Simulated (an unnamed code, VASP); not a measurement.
**K2S: VASP beside the unnamed code**

The input run.py:

```python
from ase.calculators.vasp import Vasp
from ase.dft.bandgap import bandgap
from ase.io import read

atoms = read('K2S.xyz')
calc = Vasp(
    directory='calc',
    xc='pbesol',
    pp='PBE',
    setups='recommended',
    prec='Accurate',
    encut=520,
    ediff=1e-07,
    ismear=0,
    sigma=0.02,
    lreal=False,
    lasph=True,
    nelm=60,
    algo='Normal',
    isif=2,
    lwave=False,
    lcharg=False,
    kpts=[6, 6, 6],
    gamma=True,
    nbands=19,
)
atoms.calc = calc

print('energy (eV):', atoms.get_potential_energy())
print('free energy (eV):', atoms.get_potential_energy(force_consistent=True))
print('forces (eV/A):')
print(atoms.get_forces())
print('stress (eV/A^3, Voigt):', atoms.get_stress())
print('Fermi level (eV):', calc.get_fermi_level())
gap, top, bottom = bandgap(calc)
print('band gap (eV):', gap, 'from (spin, k, band)', top, 'to', bottom)
```

File K2S.xyz:

```xyz
3
Lattice="0.0000000000 3.7069394613 3.7069394613 3.7069394613 0.0000000000 3.7069394613 3.7069394613 3.7069394613 0.0000000000" Properties=species:S:1:pos:R:3 pbc="T T T"
K      1.8534697306      1.8534697306      1.8534697306
K      5.5604091920      5.5604091920      5.5604091920
S      0.0000000000      0.0000000000      0.0000000000
```

Contents of input.yaml:

```yaml
crystal:
  lattice:
    - [0.0, 3.7069394613, 3.7069394613]
    - [3.7069394613, 0.0, 3.7069394613]
    - [3.7069394613, 3.7069394613, 0.0]
  atoms:
    - { symbol: K, position: [0.25, 0.25, 0.25] }
    - { symbol: K, position: [0.75, 0.75, 0.75] }
    - { symbol: S, position: [0.0, 0.0, 0.0] }
hamiltonian:
  xc: pbesol
  pseudopotentials: { kind: paw }
kpoints:
  mp_grid: { grid: [6, 6, 6] }
scf:
  occupations: { method: gaussian, width: 0.02 }
output:
  forces: true
  stress: true
  eigenvalues: true
  write_density: true
  write_potential: true
  elf: true
  volumetric_format: npy
```

The cell is a database's computed one.

Alike in both runs: task single point; functional PBEsol; k mesh 6 × 6 × 6; occupations gaussian, width 0.02 eV; no spin polarisation.

|  | VASP | unnamed code |
| --- | --- | --- |
| version | VASP 6.6.1 | unnamed code |
| potentials or method | VASP PAW PBE potentials, release 64 (K_sv, S) | unnamed-code PAW |
| plane-wave cutoff (eV) | 520 | 420 |
| valence electrons in the cell | 24 | 24 |

|  | VASP | unnamed code | unnamed code less VASP |
| --- | --- | --- | --- |
| gap on the k mesh at the Fermi level (eV) | 2.27 | 2.27 | +0.001 |
| least direct gap on the mesh (eV) | 2.47 | 2.47 | +0.002 |
| pressure (GPa) | -0.5 | -0.6 | -0.04 |

Caveats: the PAW data sets were made with another functional, which shifts forces and pressure a little (VASP); the PAW data sets come from PBE, with cores solved anew for the run's functional, which leaves a small shift of forces and pressure (unnamed code). Expect the measured gap to be larger: semilocal functionals such as PBEsol lack the derivative discontinuity. A k mesh can miss the band edges.

How long it took:

|  | VASP | unnamed code |
| --- | --- | --- |
| wall time | not given | 0.96 s |
| run on | 1 core | 2 threads |
| processor | Intel Xeon Platinum 8559C (Emerald Rapids) | Arm Neoverse V2 |
| launch command | `python run.py` | `dft run input.yaml --threads 2 --pin off --max-ram 5632MiB --backend cpu --events-out ev --progress --plain --runs-dir out` |

Each run was timed once on a shared host, so it is rough. A run may also have computed things that aren't shown. The unnamed code was a development build. These times show the scale of the cost.
